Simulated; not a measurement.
The system is Cs3Bi.

```
CELL_PARAMETERS angstrom
0.00000 4.69659 4.69659
4.69659 0.00000 4.69659
4.69659 4.69659 0.00000
ATOMIC_POSITIONS crystal
Bi 0.00000 0.00000 0.00000
Cs 0.50000 0.50000 0.50000
Cs 0.75000 0.75000 0.75000
Cs 0.25000 0.25000 0.25000
```

The cell comes from a database or a generator and needn't be the stable form of this composition.

```yaml
Program: an electronic-structure code
Task: single point
Functional: PBE
Potentials_or_basis: built-in PAW
Cutoff: "420 eV (not typed: the program's choice for these potentials)"
k_mesh: 5 × 5 × 5
Occupations: fermi-dirac, width 0.05 eV
Spin: no spin polarisation
```

On this cell: pressure 0.3 GPa; largest force zero by symmetry; band gap on the k mesh 0.34 eV, indirect (least direct gap 0.67 eV).

The same run follows on a disturbed copy (atoms moved at random, drawn with an rms of 0.05 Å):

```
Bi Cs
1.0
     0.00000    4.69659    4.69659
     4.69659    0.00000    4.69659
     4.69659    4.69659    0.00000
Bi Cs
1 3
Direct
  0.99808 0.00427 0.00209
  0.50672 0.49459 0.49643
  0.74277 0.75908 0.74701
  0.25277 0.24711 0.25203
```

What changes?

The energy moves by +0.9 meV/atom; pressure 0.3 GPa; largest force 0.081 eV/Å; band gap on the k mesh 0.34 eV, indirect (least direct gap 0.67 eV).

Forces in eV/Å, atoms in the order of the input:
```
Bi  -0.007 -0.018 -0.006
Cs   0.035 -0.022  0.002
Cs  -0.038  0.072 -0.006
Cs   0.010 -0.032  0.010
```

Caveats: odd divisions of the mesh miss points on the zone boundary, where band edges often lie, so the gap on the mesh can be too wide; spin-orbit coupling is left out, which as a rule narrows the gap of such compounds by several tenths of an eV.

A k mesh can miss the band edges.

Run times: of two timed runs behind this (PBE single point; inputs of 4 atoms), the shorter needed 0.84 s of wall time and the longer 4.2 s, on 2 threads of AMD EPYC 9B45 (Zen 5). Launch command: `dft run input.yaml --threads 2 --pin off --max-ram 5120MiB --backend cpu --events-out ev --progress --plain --runs-dir out`. The hosts were shared with other jobs. The program was a development build.
